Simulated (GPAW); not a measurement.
# GaAs (P6_3mc) in GPAW: settings compared, part 2 of 2

GPAW 26.7.0. Earlier steps stand in the parts before.

### 4 Band structure, vdW-DF, spin-orbit coupling, no magnetisation

run.py reads:

```python
import numpy as np
from ase.dft.bandgap import bandgap
from ase.io import read, write
from gpaw import GPAW, PW
from gpaw.spinorbit import soc_eigenstates

atoms = read('GaAs.xyz')

calc = GPAW(mode=PW(600),
            xc={'name': 'vdW-DF', 'backend': 'libvdwxc'},
            kpts={'size': (6, 6, 3), 'gamma': True},
            occupations={'name': 'fermi-dirac', 'width': 0.05},
            nbands=18,
            convergence={'density': 1e-05, 'energy': 1e-05},
            maxiter=150,
            txt='gpaw.txt')
atoms.calc = calc
energy = atoms.get_potential_energy()
forces = atoms.get_forces()
calc.write('gs.gpw')
write('result.traj', atoms)
print(f'Energy: {energy:.6f} eV')
print('Forces (eV/A):')
print(forces.round(4))
print('Fermi level:', round(calc.get_fermi_level(), 4), 'eV')
print(f'Gap: {bandgap(calc)[0]:.4f} eV, direct: {bandgap(calc, direct=True)[0]:.4f} eV')

path = atoms.cell.bandpath('GMKGALHA,LM,KH', npoints=60, eps=1e-4)
bs_calc = calc.fixed_density(kpts=path, symmetry='off', nbands=34,
                             convergence={'bands': 'CBM+6.0', 'eigenstates': 1e-6}, txt='bands.txt')
bs = bs_calc.band_structure()
bs.write('bs.json')
print(f'Gap on the path: {bandgap(bs_calc)[0]:.4f} eV')

soc = soc_eigenstates(bs_calc, theta=90, phi=45)
np.savetxt('soc_bands.dat', soc.eigenvalues(), fmt='%.4f')
mesh = soc_eigenstates('gs.gpw', theta=90, phi=45)
np.savetxt('soc_mesh.dat', mesh.eigenvalues(), fmt='%.4f')
print('Fermi level with spin-orbit coupling:', round(mesh.fermi_level, 4), 'eV')
```

GaAs.xyz reads:

```xyz
4
Lattice="3.9935904432 0.0000000000 0.0000000000 -1.9967952216 3.4585507761 0.0000000000 0.0000000000 0.0000000000 6.5861091900" Properties=species:S:1:pos:R:3 pbc="T T T"
As     1.9967952218      1.1528502586      5.7563641512
As    -0.0000000002      2.3057005175      2.4633095562
Ga     1.9967952218      1.1528502586      3.2929498759
Ga    -0.0000000002      2.3057005175      6.5860044709
```

Potentials or basis: GPAW PAW data sets (gpaw-data 1.2.1), pw.

The run is started by

```bash
> OMP_NUM_THREADS=1 python run.py
```

gpaw.txt:

```text
__  _  _
 | _ |_)|_||  |
 |__||  | ||/\| - 26.7.0

Input parameters:
  mode=PW(ecut=600.0),
  convergence={'density': 1e-05, 'energy': 1e-05},
  kpts=MonkhorstPack(size=(6, 6, 3), gamma=True),
  maxiter=150,
  nbands=18,
  occupations=Occupations(name='fermi-dirac', width=0.05),
  xc=XC(name='vdW-DF', backend='libvdwxc')

Diagonalizing LCAO Hamiltonian
Converting LCAO to pw mode

        Ga
            As

            Ga
        As

Atoms  # Å, Bohr magnetons
|   | symbol |         x |        y |        z |    initial magnetic moments |
|---|--------|-----------|----------|----------|-----------------------------|
| 0 |     As |  1.996795 | 1.152850 | 5.756364 | ( 0.0000,  0.0000,  0.0000) |
| 1 |     As | -0.000000 | 2.305701 | 2.463310 | ( 0.0000,  0.0000,  0.0000) |
| 2 |     Ga |  1.996795 | 1.152850 | 3.292950 | ( 0.0000,  0.0000,  0.0000) |
| 3 |     Ga | -0.000000 | 2.305701 | 6.586004 | ( 0.0000,  0.0000,  0.0000) |

Unit cell  # Å
| periodic |         x |        y |        z |  lengths |     angles |
|----------|-----------|----------|----------|----------|------------|
|      yes |  3.993590 | 0.000000 | 0.000000 | 3.993590 |  90.000000 |
|      yes | -1.996795 | 3.458551 | 0.000000 | 3.993590 |  90.000000 |
|      yes |  0.000000 | 0.000000 | 6.586109 | 6.586109 | 120.000000 |

Number of symmetries: 6
Symmetry operations  # r_c * U_cc + t_c -> r_c
|   | kind |            matrix            |
|---|------|------------------------------|
| 0 |  σ   |  1, 1, 0,  0,-1, 0,  0, 0, 1 |
| 1 |  E   |  1, 0, 0,  0, 1, 0,  0, 0, 1 |
| 2 |  C3  |  0, 1, 0, -1,-1, 0,  0, 0, 1 |
| 3 |  σ   |  0,-1, 0, -1, 0, 0,  0, 0, 1 |
[... 131 lines left out ...]
convergence criteria:
- Maximum integral of absolute [dens]ity change: 1e-05 electrons / valence electron
- Maximum [total energy] change in last 3 cyles: 1e-05 eV / valence electron
- Maximum integral of absolute [eigenst]ate change: 4e-08 eV^2 / valence electron
maximum number of iterations: 150

SCF iterations
|iter     | |      energy | eigst |  dens |
|---------|-|-------------|-------|-------|
|iter:   1| | -155.650854 | -0.59 |       |
|iter:   2| | -155.609907 | -2.83 | -0.88 |
|iter:   3| | -155.449743 | -1.98 | -0.91 |
|iter:   4| | -155.455949 | -3.80 | -1.49 |
|iter:   5| | -155.456930 | -4.55 | -1.97 |
|iter:   6| | -155.456984 | -5.56 | -2.79 |
|iter:   7| | -155.456988c| -7.08 | -3.54 |
|iter:   8| | -155.456989c| -7.66c| -3.92 |
|iter:   9| | -155.456989c| -8.16c| -4.20 |
|iter:  10| | -155.456989c| -8.74c| -5.28c|

Converged in 10 steps
Energy contributions relative to reference atoms: (reference = -228792.793329)

Energy contributions:
  Kinetic:          61.896603
  Coulomb:         -54.832445
  Zero:             -0.028538
  External:          0.000000
  Xc:             -162.492583
  Entropy:          -0.000052
  Spinorbit:         0.000000
  ----------------------------
  Free energy:    -155.457015
  Extrapolated:   -155.456989

dipole moment: (-0.000036, -0.000057, 20.625292)  # |e|*Ang

Fermi level: 5.322
Eigenvalues  # (at kpt = [0.000, 0.000, 0.000])
| band index |      eig [eV] | occ [0-2] |
|------------|---------------|-----------|
|          0 |        -7.699 |     2.000 |
|          1 |        -6.113 |     2.000 |
|          2 |        -1.603 |     2.000 |
|          3 |         3.790 |     2.000 |
|          4 |         3.790 |     2.000 |
|          5 |         4.832 |     2.000 |
[... 8 lines left out ...]
|         14 |        10.475 |     0.000 |
|         15 |        12.565 |     0.000 |
|        ... |               |           |
|         17 |        13.156 |     0.000 |

Gap: 0.585 eV
Transition (v -> c):
  (s=0, k=0, n=7, [0.00, 0.00, 0.00]) -> (s=0, k=0, n=8, [0.00, 0.00, 0.00])
No difference between direct/indirect transitions

Forces  # eV/Ang
|        x |       y |        z |
|----------|---------|----------|
| -0.00000 | 0.00000 | -0.04464 |  # As   0
|  0.00000 | 0.00000 | -0.04465 |  # As   1
|  0.00000 | 0.00000 |  0.04463 |  # Ga   2
|  0.00000 | 0.00000 |  0.04464 |  # Ga   3

# Writing to gs.gpw (mode='')
```

Results:

| Item | Value |
| --- | --- |
| Free energy | -155.4570 eV |
| Largest force | 0.045 eV/Å |
| Band gap on the k mesh | 0.47 eV, direct |
| Band gap along the path | 0.47 eV, direct |

Forces in eV/Å, atoms in the order of the input:
```
As   0.000  0.000 -0.045
As   0.000  0.000 -0.045
Ga   0.000  0.000  0.045
Ga   0.000  0.000  0.045
```

Levels at the corners of the path, in eV from the valence-band top:
```csv
point,band 13,band 14,band 15,band 16,band 17,band 18,band 19,band 20
Γ,-0.10,-0.10,0.00,0.00,0.47,0.47,0.72,0.72
M,-2.48,-2.48,-1.31,-1.31,1.33,1.33,2.28,2.28
K,-3.13,-3.10,-2.87,-2.87,2.24,2.24,4.44,4.68
Γ,-0.10,-0.10,0.00,0.00,0.47,0.47,0.72,0.72
A,-0.70,-0.70,-0.70,-0.70,1.43,1.43,1.44,1.44
L,-2.15,-2.15,-2.15,-2.15,1.28,1.28,1.28,1.28
H,-1.86,-1.86,-1.82,-1.81,2.03,2.03,2.07,2.07
A,-0.70,-0.70,-0.70,-0.70,1.43,1.43,1.44,1.44
L,-2.15,-2.15,-2.15,-2.15,1.28,1.28,1.28,1.28
M,-2.48,-2.48,-1.31,-1.31,1.33,1.33,2.28,2.28
K,-3.13,-3.10,-2.87,-2.87,2.24,2.24,4.44,4.68
H,-1.86,-1.86,-1.82,-1.81,2.03,2.03,2.07,2.07
```

Caveat: spin-orbit coupling was added after a scalar SCF, so levels and gaps hold it while energy, forces, pressure and moments don't; this program's spin-orbit splittings come out too wide for heavy elements; the PAW data sets were made with another functional, which shifts forces and pressure a little.

### 5 Equation of state, PBE

run.py reads:

```python
from ase.eos import EquationOfState
from ase.io import Trajectory, read
from ase.units import GPa
from gpaw import GPAW

atoms = read('GaAs.cif')

traj = Trajectory('eos.traj', 'w')
volumes, energies = [], []
for x in [0.94, 0.96, 0.98, 1.0, 1.02, 1.04, 1.06]:
    a = atoms.copy()
    a.set_cell(atoms.cell * x**(1 / 3), scale_atoms=True)
    calc = GPAW(mode='fd',
                h=0.16,
                xc='PBE',
                kpts={'size': (6, 6, 3), 'gamma': True},
                occupations={'name': 'fermi-dirac', 'width': 0.05},
                nbands=18,
                convergence={'density': 1e-05, 'energy': 1e-05},
                maxiter=150,
                txt=f'eos-{x:.2f}.txt')
    a.calc = calc
    energies.append(a.get_potential_energy(force_consistent=True))
    volumes.append(a.get_volume())
    calc.write(f'eos-{x:.2f}.gpw')
    traj.write(a)
    print(f'{x:.2f} {volumes[-1]:10.4f} A^3 {energies[-1]:14.6f} eV', flush=True)

v0, e0, B = EquationOfState(volumes, energies, eos='birchmurnaghan').fit()
print(f'V0 = {v0:.4f} A^3, E0 = {e0:.6f} eV, B0 = {B / GPa:.2f} GPa')
```

GaAs.cif reads:

```cif
data_GaAs
_cell_length_a 3.99359044
_cell_length_b 3.99359044
_cell_length_c 6.58610919
_cell_angle_alpha 90.00000000
_cell_angle_beta 90.00000000
_cell_angle_gamma 120.00000000
_space_group_name_H-M_alt 'P1'
_space_group_name_Hall 'P 1'
_space_group_IT_number 1
loop_
_space_group_symop_operation_xyz
'x,y,z'
loop_
_atom_site_label
_atom_site_type_symbol
_atom_site_symmetry_multiplicity
_atom_site_Wyckoff_symbol
_atom_site_fract_x
_atom_site_fract_y
_atom_site_fract_z
_atom_site_occupancy
As1 As 1 a 0.6666666667 0.3333333333 0.8740159000 1
As2 As 1 a 0.3333333333 0.6666666667 0.3740159000 1
Ga1 Ga 1 a 0.6666666667 0.3333333333 0.4999841000 1
Ga2 Ga 1 a 0.3333333333 0.6666666667 0.9999841000 1
```

Potentials or basis: GPAW PAW data sets (gpaw-data 1.2.1), fd.

The run is started by

```bash
> OMP_NUM_THREADS=1 python run.py
```

Hardware: 1 thread of Arm Neoverse V1, shared host.

Results (log left out):

- Equilibrium volume: 24.28 Å³/atom (rough: see the caveat)
- Bulk modulus at fixed shape and positions: 39 GPa (rough)

Energy against volume, from the lowest point:
| volume (Å³/atom) | energy (meV/atom) |
| --- | --- |
| 21.377 | 69.73 |
| 21.832 | 46.10 |
| 22.287 | 28.16 |
| 22.742 | 15.29 |
| 23.197 | 6.95 |
| 23.652 | 2.63 |
| 24.106 | 0.00 |

Caveat: the fit is doubtful: noisy points or a state that changes with volume; the real-space grid adds noise to forces; the minimum lies near or beyond the end of the volumes run; the cell was scaled at fixed shape and fractional positions, which overstates the stiffness of a crystal with free parameters, most of all of layers and chains.

### 6 Summary

```csv
task,level,potentials or basis,spin,cutoff (eV),band path,band points,spin axis theta (degrees),spin axis phi (degrees),grid spacing,gap on the mesh (eV),largest force (eV/Å)
band structure,rSCAN,"GPAW PAW data sets (gpaw-data 1.2.1), pw","SOC, no magnetisation",600,"GMKGALHA,LM,KH",100,0,0,-,0.87,0.02
band structure,GLLB-SC,"the program's PAW data sets (release 1.2.1) made for this functional, pw",off,600,"GMKGALHA,LM,KH",100,-,-,-,0.98,-
band structure,vdW-DF,"GPAW PAW data sets (gpaw-data 1.2.1), pw","SOC, no magnetisation",600,"GMKGALHA,LM,KH",60,90,45,-,0.47,0.04
equation of state,PBE,"GPAW PAW data sets (gpaw-data 1.2.1), fd",off,-,-,-,-,-,0.16 Å,-,-
```

Alike in all rows: cell as given; k mesh 6 × 6 × 3; smearing fermi-dirac 0.05 eV.

Caveats: spin-orbit coupling was added after a scalar SCF, so levels and gaps hold it while energy, forces, pressure and moments don't (some runs); this program's spin-orbit splittings come out too wide for heavy elements (some runs); the PAW data sets were made with another functional, which shifts forces and pressure a little (some runs); the GLLB-SC gap is the Kohn-Sham gap of the path plus the derivative discontinuity (some runs); a model potential gives levels but no total energy (some runs); the fit is doubtful: noisy points or a state that changes with volume (some runs); the real-space grid adds noise to forces (some runs).

Total energies depend on the potentials used, so only differences within one code and one set of settings carry meaning.
